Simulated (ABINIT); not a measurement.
Li2S:

```
CELL_PARAMETERS angstrom
0.00000 2.84450 2.84450
2.84450 0.00000 2.84450
2.84450 2.84450 0.00000
ATOMIC_POSITIONS crystal
S 0.00000 0.00000 0.00000
Li 0.75000 0.75000 0.75000
Li 0.25000 0.25000 0.25000
```

Base run:

| Item | Value |
| --- | --- |
| Program | ABINIT 10.8.3 (patched build) |
| Functional | BLYP |
| Potentials or basis | JTH PAW PBE v2.0 |
| Cutoff | 544 eV |
| k mesh | 8 × 8 × 8 |
| Occupations | fermi-dirac, width 0.05 eV |
| Spin | no spin polarisation |

Its results: band gap on the k mesh 3.63 eV, indirect (least direct gap 4.51 eV); pressure 1.3 GPa.

Task: After a change of settings the same cell gave: band gap on the k mesh 3.21 eV, indirect (least direct gap 4.11 eV); pressure -1.1 GPa. Which change was it?
A. functional from BLYP to PBEsol; k mesh from 8 × 8 × 8 to 10 × 10 × 10
B. functional from BLYP to revPBE
C. functional from BLYP to PW91

Result: A.

Caveats: the PAW data sets were made with another functional, which shifts forces and pressure a little.

Runs at the PBE level aren't shown here.

Wall-clock times with 3 atoms in the input: PBEsol single point, 26 s; revPBE band structure, 46 s; PW91 band structure, 51 s; PBEsol band structure, 52 s; BLYP band structure, 62 s. They ran on one thread of Arm Neoverse V1. Each time covers all that its run computed. The hosts were shared, so the times are rough.
